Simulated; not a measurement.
# BCl: competing structures

Level of theory: DFT PBE, scalar-relativistic, plane waves, PAW. Settings: cutoff 420 eV, Γ-centred meshes spaced at most about 0.3 Å⁻¹, and about 0.25 Å⁻¹ or finer for metals (2π included), Gaussian smearing. No spin polarisation.

Energies over the elements count from the elements' standard structures at the same level (Cl₂ as a molecule), with no fitted energy shifts.

All energies are static (0 K, no zero-point motion). Only the structures computed here compete, so a lower one can exist. No dispersion correction is applied, so the spacing and binding between layers, chains or molecules are poorly described (P4_2/nmc, P6/mmm), and this can change margins and order among such cells. Kohn–Sham gaps at this level usually fall short of measured ones.

Invented guesses and database cells were relaxed alike, and ends that match in structure were merged. ΔE counts from the first row. Coordination counts Cl atoms around B (those within 1.25 times the shortest such distance or 1.15 times the sum of covalent radii; the shortest distance is added where it is long for a bond). The ends were matched against large subsets of the Crystallography Open Database and the Materials Project, so a missing match doesn't prove that a structure is unreported.

```
#                             reached from               type and space group  atoms  Å³/atom    coordination  ΔE (meV/atom)  gap on mesh (eV)  in databases
1               a cell as deposited in COD                 P4_2/nmc (No. 137)     16     29.3             B 1              0              3.34           COD
2                              random cell                   P6/mmm (No. 191)      2     16.2             B 2           1783              0.00      no match
3                        LiCl type (Fm-3m)         rock salt, Fm-3m (No. 225)      2     17.2  B 6 from 2.6 Å           1896              0.03      no match
4                          BN type (F-43m)       zinc blende, F-43m (No. 216)      2     25.1  B 4 from 2.5 Å           1977              1.22      no match
5                         YTe type (P-6m2)  tungsten carbide, P-6m2 (No. 187)      2     18.3  B 6 from 2.7 Å           1998              0.00      no match
6  CeAg type (P4/mmm), changed on relaxing  caesium chloride, Pm-3m (No. 221)      2     17.6  B 8 from 2.8 Å           2145              0.04      no match
```

The lowest: Space group P4_2/nmc (No. 137), tetragonal, a = 8.814 Å, c = 6.038 Å. B has 3 B at 1.69 Å and 1 Cl at 1.73 Å; Cl has 1 B at 1.73 Å. Its energy over the elements is −0.394 eV/atom. It is a structure that the Crystallography Open Database (COD) lists.

```xyz
16
Lattice="8.8139 0.0000 0.0000 0.0000 8.8139 0.0000 0.0000 0.0000 6.0377" Properties=species:S:1:pos:R:3 pbc="T T T"
B     0.0000    0.8448    2.4223
B     3.5621    4.4070    5.4411
B     0.0000    7.9691    2.4223
B     5.2518    4.4070    5.4411
B     4.4070    3.5621    0.5966
B     7.9691    0.0000    3.6155
B     4.4070    5.2518    0.5966
B     0.8448    0.0000    3.6155
Cl    0.0000    2.2576    1.4262
Cl    2.1494    4.4070    4.4451
Cl    0.0000    6.5563    1.4262
Cl    6.6646    4.4070    4.4451
Cl    4.4070    2.1494    1.5926
Cl    6.5563    0.0000    4.6115
Cl    4.4070    6.6646    1.5926
Cl    2.2576    0.0000    4.6115
```

The second: Space group P6/mmm (No. 191), hexagonal, a = 3.110 Å, c = 3.871 Å. B has 2 Cl at 1.94 Å; Cl is surrounded by 2 B at 1.94 Å. Counting Cl atoms around B, the first has B 1 and the second has B 2. The first holds B–B units of three or more atoms (shortest 1.69 Å); in the second the shortest B–B distance is 3.11 Å. Cells relaxed within their symmetry can be saddle points.

```xyz
2
Lattice="3.1097 0.0000 0.0000 -1.5548 2.6930 0.0000 0.0000 0.0000 3.8708" Properties=species:S:1:pos:R:3 pbc="T T T"
B     0.0000    0.0000    0.0000
Cl    0.0000    0.0000    1.9354
```

Some candidate types were left out of the draw beforehand, so a known form may be missing.
